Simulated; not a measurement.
Space group Pm-3m (No. 221). a = 3.866 Å, b = 3.866 Å, c = 3.866 Å, α = 90.00°, β = 90.00°, γ = 90.00°
```tsv
atom	site	symmetry	x	y	z
Nb	1a	m-3m	0.0000	0.0000	0.0000
Rh	3c	4/mm.m	0.0000	0.5000	0.5000
```

Equation of state of this NbRh3 structure (not necessarily the ground state), with shape and atoms relaxed at each volume where symmetry leaves them free. It has no gap at any of these volumes. Computed with DFT r2SCAN, scalar-relativistic, plane waves, PAW.

Cutoff 500 eV; k points 12×12×12 on the computed 4-atom cell (Γ-centred); Gaussian smearing, width 0.10 eV; no spin polarisation.

```
V (Å³/atom) E − E(largest V) (meV/atom) P (GPa)
     13.582                        10.18    19.59
     14.016                       -27.98     8.95
     14.449                       -39.71     0.00
     14.883                       -29.20    -7.53
     15.316                         0.00   -13.85
```

Problem. Fit a third-order Birch–Murnaghan equation to E(V).

Solution. V0 = 14.45 Å³/atom, B0 = 273 GPa, B0' = 4.8.

Cost: 5 runs of about 2.7 core-minutes in all, on Arm Neoverse V2 (shared hosts).